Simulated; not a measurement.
Crystal: LaN.

```
La N
1.0
     4.45848    0.00000    0.00000
     0.00000    4.45848    0.00000
     0.00000    0.00000    3.75611
La N
2 2
Direct
  0.00000 0.50000 0.73851
  0.50000 0.00000 0.26149
  0.00000 0.00000 0.00000
  0.50000 0.50000 0.00000
```

The cell comes from a database or a generator and needn't be the stable form of this composition.

Base run:

- Program: an electronic-structure code
- Functional: LDA
- Potentials or basis: built-in PAW
- Cutoff: 420 eV (not typed: the program's choice for these potentials)
- k mesh: 6 × 6 × 7
- Occupations: fermi-dirac, width 0.05 eV
- Spin: no spin polarisation

Its results: band gap on the k mesh 1.63 eV, indirect (least direct gap 1.89 eV); pressure -6.7 GPa; largest force 0.245 eV/Å.

Problem. The run is repeated on the same cell with these changes: functional from LDA to r2SCAN; cutoff from 420 eV (not typed: the program's choice for these potentials) to 500 eV (not typed: the program's choice for these potentials). What comes out?

Solution. Band gap on the k mesh 2.01 eV, indirect (least direct gap 2.29 eV); pressure -0.9 GPa; largest force 0.021 eV/Å.

r2SCAN gives the wider gap, since meta-GGAs in the generalised Kohn-Sham scheme recover part of the derivative discontinuity.

Caveats: spin-orbit coupling is left out, which moves the levels of the heavy elements; the PAW data sets come from PBE, with cores solved anew for the run's functional, which leaves a small shift of forces and pressure; the magnetic or orbital state may not be the lowest (some runs).

Wall times with 4 atoms in the input: r2SCAN band structure, 16 s on 2 threads of Arm Neoverse V1; LDA band structure, 16 s on one thread of Intel Xeon at 2.3 GHz. Launch command of the longer: `dft run input.yaml --threads 1 --pin off --max-ram 3584MiB --backend cpu --events-out ev --progress --plain --runs-dir out`. Each time covers all that its run computed. The hosts were shared, and the program was a development build.
